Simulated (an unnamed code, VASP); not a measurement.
# CO2 in VASP and in the unnamed code

```xyz
6
Lattice="-1.7759 1.7759 2.9592 1.7759 -1.7759 2.9592 1.7759 1.7759 -2.9592" Properties=species:S:1:pos:R:3 pbc="T T T"
C     0.0000    0.0000    0.0000
C     0.0000    1.7759    1.4796
O     0.7601    0.8880    0.7398
O    -0.8880    1.0158    2.2194
O     1.0158    0.8880    3.6990
O     2.6639    0.7601   -0.7398
```

Alike in both runs: task relaxation of cell and atoms; functional LDA; k mesh 8 × 8 × 8; occupations gaussian, width 0.1 eV; no spin polarisation.

```csv
,VASP,unnamed code
version,VASP 6.6.1,unnamed code
potentials or method,"VASP PAW LDA potentials, release 64 (C, O)","scalar-relativistic, plane waves, PAW"
plane-wave cutoff (eV),600,420
valence electrons in the cell,32,32
```

The unnamed code gave:

| Property | Result |
| --- | --- |
| gap on the k mesh at the Fermi level, each at its own relaxed structure (eV) | 7.60 |
| relaxed volume (Å³/atom) | 7.33 |
| relaxed cell length with the largest relative difference (Å) | 4.023 |
| energy change over the relaxation (meV/atom) | -140 |

Task: Which values does VASP return?

Result: gap on the k mesh at the Fermi level, each at its own relaxed structure (eV): 7.49; relaxed volume (Å³/atom): 7.42; relaxed cell length with the largest relative difference (Å): 4.031; energy change over the relaxation (meV/atom): -141.

Caveats: the volume moved by over 15 %; the volume moved by +19 % from the deposited cell, more than functionals usually miss. A k mesh can miss the band edges. As with any semilocal functional, this LDA gap is likely too small.

Time and hardware:

- unnamed code: 13 s of wall time on 4 threads of an Arm Neoverse V2, started by `dft run input.yaml --threads 4 --pin off --max-ram 10240MiB --backend cpu --events-out ev --progress --plain --runs-dir out`.

Each run was timed once on a shared host, so it is rough. The unnamed code's time covers its whole relaxation, of 9 steps. The unnamed code was a development build.
